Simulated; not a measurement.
All numbers below come from DFT PBE, scalar-relativistic, plane waves, PAW. Settings: cutoff 420 eV, Γ-centred meshes spaced at most about 0.3 Å⁻¹ (2π included), Gaussian smearing. No spin polarisation.

These are static total energies at zero pressure.

Question: Order these relaxed structures of ZrCl4 by energy, lowest first, with the energy over the lowest of them.
A.

```cif
data_structure
_symmetry_space_group_name_H-M 'P2/c'
_symmetry_Int_Tables_number 13
_cell_length_a 6.9929
_cell_length_b 8.2065
_cell_length_c 6.3585
_cell_angle_alpha 90.000
_cell_angle_beta 107.523
_cell_angle_gamma 90.000
_cell_volume 347.96
loop_
_atom_site_label
_atom_site_type_symbol
_atom_site_symmetry_multiplicity
_atom_site_Wyckoff_symbol
_atom_site_fract_x
_atom_site_fract_y
_atom_site_fract_z
_atom_site_occupancy
Zr1 Zr 2 e 0.00000 0.84906 0.75000 1
Cl1 Cl 4 g 0.76586 0.33348 0.03568 1
Cl2 Cl 4 g 0.20524 0.90294 0.49402 1
```

B.

```cif
data_structure
_symmetry_space_group_name_H-M 'I-43m'
_symmetry_Int_Tables_number 217
_cell_length_a 7.8620
_cell_length_b 7.8620
_cell_length_c 7.8620
_cell_angle_alpha 90.000
_cell_angle_beta 90.000
_cell_angle_gamma 90.000
_cell_volume 485.96
loop_
_atom_site_label
_atom_site_type_symbol
_atom_site_symmetry_multiplicity
_atom_site_Wyckoff_symbol
_atom_site_fract_x
_atom_site_fract_y
_atom_site_fract_z
_atom_site_occupancy
Zr1 Zr 2 a 0.00000 0.00000 0.00000 1
Cl1 Cl 8 c 0.32885 0.32885 0.32885 1
```

Answer: A (0 meV/atom), B (53 meV/atom). Forms: A P2/c; B I-43m. Counting Cl atoms around Zr (those within 1.25 times the shortest such distance or 1.15 times the sum of covalent radii): A has Zr 6; B has Zr 4. Origin: A, reached from a cell as deposited in COD, among other starts; B, invented.

No dispersion correction is applied, so the spacing and binding between layers, chains or molecules are poorly described (P2/c, I-43m), and this can change margins and order among such cells. Cells relaxed within their symmetry can be saddle points. Some types were kept out of the candidates beforehand, so the set may lack a known form.
